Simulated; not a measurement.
**How much does the functional matter for the cell of SnSb?**

The starting cell is an entry of the Crystallography Open Database (1963):

```
Sn Sb
1.0
     0.00000    3.06500    3.06500
     3.06500    0.00000    3.06500
     3.06500    3.06500    0.00000
Sn Sb
1 1
Direct
  0.00000 0.00000 0.00000
  0.50000 0.50000 0.50000
```

Atoms and cell were relaxed at zero pressure with plane-wave PAW DFT (one set of PAW datasets, made under PBE, for all functionals; 420 eV; 9×9×9 Γ-centred mesh, fermi-dirac occupations of width 0.100 eV; no spin polarisation, no spin-orbit coupling, no dispersion correction), keeping the symmetry (Fm-3m, No. 225).

Which functional gives the smallest cell, and how wide is the spread?

The relaxed conventional cells:

| functional | a (Å) | volume (Å³/atom) | formation energy (eV/atom) |
| --- | --- | --- | --- |
| LDA | 6.042 | 27.58 | -0.016 |
| PBEsol | 6.091 | 28.24 | -0.013 |
| PBE | 6.196 | 29.74 | 0.012 |
| the entry | 6.130 | 28.79 | – |

LDA gives the smallest volume and PBE the largest, 7.8 % more, the usual order, since LDA overbinds and PBE's gradient terms loosen the lattice. Against the entry's volume: LDA -4.2 %, PBEsol -1.9 %, PBE +3.3 %. No verdict is drawn from this: the entry is old or was flagged in a check, so the entry may be off as well as the functionals. The formation energies span 0.03 eV an atom, lowest under LDA.

Caveats: each relaxation keeps the start's symmetry, so a distorted cell may lie lower; computed cells are at 0 K with fixed nuclei, while the entry holds thermal expansion, often some tenths of a per cent in volume and more in soft crystals; formation energies are at zero smearing against the elements' usual phases under the same functional, gases as free molecules, uncorrected.

Time and hardware: 4 timed runs behind this (inputs of 2 atoms) took 4.5 to 7.3 s of wall time each, on 2 threads of Intel Xeon Platinum 8375C (Ice Lake). Launch command: `dft run input.yaml --threads 2 --pin off --max-ram 5632MiB --backend cpu --events-out ev --progress --plain --runs-dir out`. The hosts were shared, and the program was a development build.
